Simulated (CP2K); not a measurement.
FeO under changes of volume

One of the cells (10.695 Å³/atom); the others are scaled copies at fixed shape and fractional positions:

```
CELL_PARAMETERS angstrom
3.07799 0.00000 0.00000
-0.25762 3.06719 0.00000
-1.41018 -1.53359 2.26572
ATOMIC_POSITIONS crystal
Fe 0.00000 0.00000 0.00000
O 0.50000 0.50000 0.00000
```

The cell comes from a database or a generator and needn't be the stable form of this composition.

* Program: CP2K 2026.2
* Functional: PBEsol
* Potentials or basis: POTENTIAL_UZH Fe GTH-PBE-q16, O GTH-PBE-q6; TZVP-MOLOPT-PBE-GTH basis
* Density cutoff: 8163 eV
* k mesh: 12 × 12 × 12
* Occupations: fermi-dirac, width 0.05 eV
* Spin: collinear spin, ferromagnetic start
* Starting moments: [3.0, 0.0] μB

```csv
volume (Å³/atom),energy over the lowest point (meV/atom),pressure (GPa)
10.053,0.00,-5.9
10.267,10.40,-9.4
10.481,25.29,-12.6
10.695,?,?
10.909,66.24,-17.7
11.123,91.41,-19.8
11.337,118.41,-21.7
```

What does the run at 10.695 Å³/atom give?

Energy over the lowest point 44.08 meV/atom; pressure -15.3 GPa.

Worked out: A Birch-Murnaghan fit of order 3 (a polynomial in V^(-2/3)) to the other rows has its minimum at 9.78 Å³/atom, just outside them, with B0 = V·E''(V) = 230 GPa and B' = 6.3 at fixed shape and positions, which overstates the stiffness. It gives 44.18 meV/atom at 10.695 Å³/atom, against the run's 44.08, and -dE/dV = -15.4 GPa, against -15.3.

Energies are extrapolated to zero smearing.

Caveats: the potentials were made for another functional, which shifts forces and pressure; the basis of atomic orbitals isn't converged, which shifts pressures, moduli and gaps; a cell with one magnetic atom can't hold antiferromagnetic order, which such compounds often take.

Run times: 7 timed runs behind this (PBEsol single point; inputs of 2 atoms) took 2.9 to 5.3 min of wall time each (median 3.7 min), on one thread of Arm Neoverse V2. Launch command: `OMP_NUM_THREADS=1 cp2k.psmp -i feo_eos.inp -o feo_eos.out`. The hosts were shared with other jobs.
